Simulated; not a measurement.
A plane-wave DFT run (scalar-relativistic PAW potentials unless the input names others): input and command.

```yaml
crystal:
  lattice:
    - [0.0, 3.1069206316, 3.1069206316]
    - [3.1069206316, 0.0, 3.1069206316]
    - [3.1069206316, 3.1069206316, 0.0]
  atoms:
    - { symbol: Ga, position: [0.0, 0.0, 0.0] }
    - { symbol: Sb, position: [0.766093105, 0.733906895, 0.733906895] }
basis:
  ecutwfc: 420
kpoints:
  mp_grid: { grid: [16, 16, 16] }
hamiltonian:
  xc: pbe
scf:
  occupations: { method: methfessel_paxton, width: 0.001 }
output:
  forces: true
  eigenvalues: true
  stress: true
```

```bash
dft run input.yaml --threads 1 --pin off --max-ram 2560MiB --backend cpu --events-out ev --progress --plain --runs-dir out
```

Abridged log:
```
Basis set: ecut = 420 eV, 1211 PW (Γ), exchange–correlation on 60×60×60 points (8 copies of the dense FFT grid, shifted against one another)
Bands: 18, of which v1, the nominal top of the filled ones, is band 14 counted from 1 (13 counted from 0)
Symmetry: 4 space group operations
k-points: 621 of 4096 (time reversal used)
SCF iter   1: F=—  HF=-10267.806199 eV  |F-HF|=—  |Δ(HF+E_count)|=         —  Δρ=1.34e-3  dr2=1.91e-3  ethr=1.77e-3  ⟨swp⟩=6.1  Hψ=58023  notcnv=0
SCF iter   2: F=—  HF=-10267.804684 eV  |F-HF|=—  |Δ(HF+E_count)|=   1.51e-3  S|Δr|=    0.00e0  Δρ=6.30e-4  dr2=2.78e-4  ethr=6.84e-6  ⟨swp⟩=3.0  Hψ=25659  notcnv=0
SCF iter   3: F=—  HF=-10267.804699 eV  |F-HF|=—  |Δ(HF+E_count)|=   1.46e-5  S|Δr|=    0.00e0  Δρ=2.82e-4  dr2=4.48e-5  ethr=9.95e-7  ⟨swp⟩=2.4  Hψ=19527  notcnv=0
SCF iter   4: F=—  HF=-10267.804712 eV  |F-HF|=—  |Δ(HF+E_count)|=   1.32e-5  S|Δr|=    0.00e0  Δρ=8.65e-5  dr2=3.17e-6  ethr=1.60e-7  ⟨swp⟩=2.2  Hψ=19448  notcnv=0
SCF iter   5: F=—  HF=-10267.804719 eV  |F-HF|=—  |Δ(HF+E_count)|=   6.74e-6  S|Δr|=    0.00e0  Δρ=4.59e-5  dr2=8.71e-7  ethr=1.13e-8  ⟨swp⟩=2.0  Hψ=22383  notcnv=0
SCF iter   6: F=-10267.804718 eV  HF=-10267.804718 eV  |F-HF|=7.95e-9  |Δ(HF+E_count)|=   2.86e-7  S|Δr|=    0.00e0  Δρ=1.44e-5  dr2=5.53e-8  ethr=3.57e-10  ⟨swp⟩=3.6  Hψ=47802  notcnv=0
SCF 1 converged in 6 iterations: F = -10267.804718 eV  dr2 = 5.53e-8
SCF converged after 6 iterations
Stability not checked: this state was not tested for a lower state beside it, because cold or Methfessel-Paxton smearing, or corrected tetrahedra, fill the levels in a way that the test cannot read (fill_not_monotonic; see scf.lower_state_search)
Free energy (F): -10267.804718 eV
Harris-Foulkes:  -10267.804718 eV  (|F-HF|=7.95e-9)
Internal energy: -10267.804718 eV  (E = F + TS)
E sigma→0 (E₀):  -10267.804718 eV
Fermi energy:    7.313736 eV
Step filling:    the computed levels leave a gap of 0.0104 eV = 10.4 smearing widths at the electron count; against every level under it full and every level over it empty, smearing changes F+E_penalty+E_count by +5.44e-16 meV and its σ→0 estimate by -7.00e-15 meV
--- Forces (eV/Å), atoms counted from 1 ---
  atom   1  Ga    -0.71378868     0.00000000     0.00000000
  atom   2  Sb     0.71380467     0.00000000     0.00000000
--- Stress (GPa, compression-positive) ---
        0.042541       0.000000       0.000000
        0.000000       0.247866      -1.634410
        0.000000      -1.634410       0.247866
  P = ⅓ Tr σ = 0.1794 GPa (1.794 kbar)
```

Apart from outputs and empty bands, the input differs from a reference run on usual settings in scf.occupations.method: "gaussian" → "methfessel_paxton"; scf.occupations.width: 0.15 → 0.001. The reference, at the same geometry (not necessarily relaxed), gave pressure 0.19 GPa, largest force 0.711 eV/Å, no gap on the mesh. This run converged in 6 SCF iterations (reference: 8) with an energy at zero smearing 0.02 meV/atom above the reference's, pressure 0.18 GPa, largest force 0.714 eV/Å, no gap on the mesh. Its k mesh, for so narrow a smearing in a metal, is looser than usual, yet energy, pressure and forces hardly moved.

Time: 26 s on 1 thread of Intel(R) Xeon(R) 6975P-C (Granite Rapids), on a shared host, peak memory 0.96 GiB.